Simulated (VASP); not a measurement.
**MgF2 under changes of volume**

One of the cells (10.917 Å³/atom); the others are scaled copies at fixed shape and fractional positions:

```
Mg F
1.0
     3.26634    0.00000    0.00000
     0.00000    1.42473    3.51878
     0.00000   -1.42473    3.51878
Mg F
1 2
Direct
  0.50000 0.98712 0.98712
  0.50000 0.70012 0.70012
  0.00000 0.43776 0.43776
```

The cell comes from a database or a generator and needn't be the stable form of this composition.

* Program: VASP 6.6.1
* Functional: PBE
* Potentials or basis: VASP PAW PBE potentials, release 64 (Mg, F)
* Cutoff: 520 eV
* k mesh: 8 × 10 × 10
* Occupations: fermi-dirac, width 0.05 eV
* Spin: no spin polarisation

| volume (Å³/atom) | energy over the lowest point (meV/atom) | pressure (GPa) | gap on the mesh (eV) | largest force (eV/Å) |
| --- | --- | --- | --- | --- |
| 10.061 | ? | ? | ? | ? |
| 10.275 | 3.94 | 3.7 | 5.86 | 0.124 |
| 10.489 | 0.00 | 1.4 | 5.72 | 0.076 |
| 10.917 | 0.68 | -2.6 | 5.44 | 0.025 |
| 11.131 | 4.72 | -4.2 | 5.31 | 0.058 |
| 11.345 | 10.91 | -5.8 | 5.18 | 0.088 |

Problem. What does the run at 10.061 Å³/atom give?

Solution. Energy over the lowest point 11.15 meV/atom; pressure 6.3 GPa; gap on the mesh 6.02 eV; largest force 0.175 eV/Å.

Worked out: A Birch-Murnaghan fit of order 3 (a polynomial in V^(-2/3)) to the other rows has its minimum at 10.67 Å³/atom with B0 = V·E''(V) = 100 GPa and B' = 4.3 at fixed shape and positions, which overstates the stiffness. It gives 11.16 meV/atom at 10.061 Å³/atom, against the run's 11.15, and -dE/dV = 6.7 GPa, against 6.3. A straight line through the other rows of the gap, of slope -6.88 eV per unit of ln V, extrapolates to 6.00 eV, against the run's 6.02.

Energies are extrapolated to zero smearing.

A mesh can miss the band edges.

Run times: 6 timed runs behind this (PBE equation of state; inputs of 3 atoms) took 23 to 35 s of wall time each (median 24 s), on one MPI rank of Intel Xeon 6975P-C (Granite Rapids). Launch command: `mpirun -np 1 vasp_std > vasp.out`. The hosts were shared with other jobs, which can slow a run.
